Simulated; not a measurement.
MnAu (Pm-3m); total moment held at 5 μB.

```xyz
2
Lattice="3.2078 0.0000 0.0000 0.0000 3.2078 0.0000 0.0000 0.0000 3.2078" Properties=species:S:1:pos:R:3 pbc="T T T"
Mn    1.6039    1.6039    1.6039
Au    0.0000    0.0000    0.0000
```

The geometry is a structure from the Materials Project, held fixed and not relaxed.

Settings: PBE, 9×9×9 k mesh, Fermi–Dirac smearing of 0.03 eV. PAW means the program on its default frozen-core files. Site moments are integrated in spheres about the atoms. Start moments (μB): Mn1 5.

The self-consistent cycle went as follows.

```
iteration  Harris–Foulkes energy less the last (meV)  density residual (eV)  M (μB)  ∫|m| (μB)
        1                                 -14721.043                2.1e+02  5.0000     5.0000
        2                                  -1040.662                6.5e+00  5.0000     5.0000
        3                                    196.937                1.5e+00  5.0000     5.0000
        4                                    105.183                5.3e-01  5.0000     5.0000
        5                                    -13.415                1.7e-01  5.0000     5.0000
        6                                     -0.894                1.0e-02  5.0000     5.0000
        7                                     -0.066                1.4e-03  5.0000     5.0001
        8                                      0.009                4.2e-05  5.0000     5.0001
        9                                     -0.003                2.0e-05  5.0000     5.0001
       10                                      0.000                2.3e-06  5.0000     5.0001
       11                                      0.000                1.6e-08  5.0000     5.0001
```

Site moments (μB): Mn1 4.33, Au2 0.30. Cell moment 5.00 μB.

The runs typed with the search for lower states off end where their start leads. Spin–orbit coupling is left out although heavy atoms are present. These are results for the start and cell typed. The real compound can order otherwise, in a larger cell, or not at all, since semilocal functionals at zero temperature often overstate magnetism.

Run time: the run behind this (2 atoms in its input) needed 3.5 s on one thread of Arm Neoverse V2, with a peak memory of 0.31 GiB. The command was `dft run input.yaml --threads 1 --pin off --max-ram 3072MiB --backend cpu --events-out ev --progress --plain --runs-dir out`. The host was shared, so the time is rough. The program was a development build.
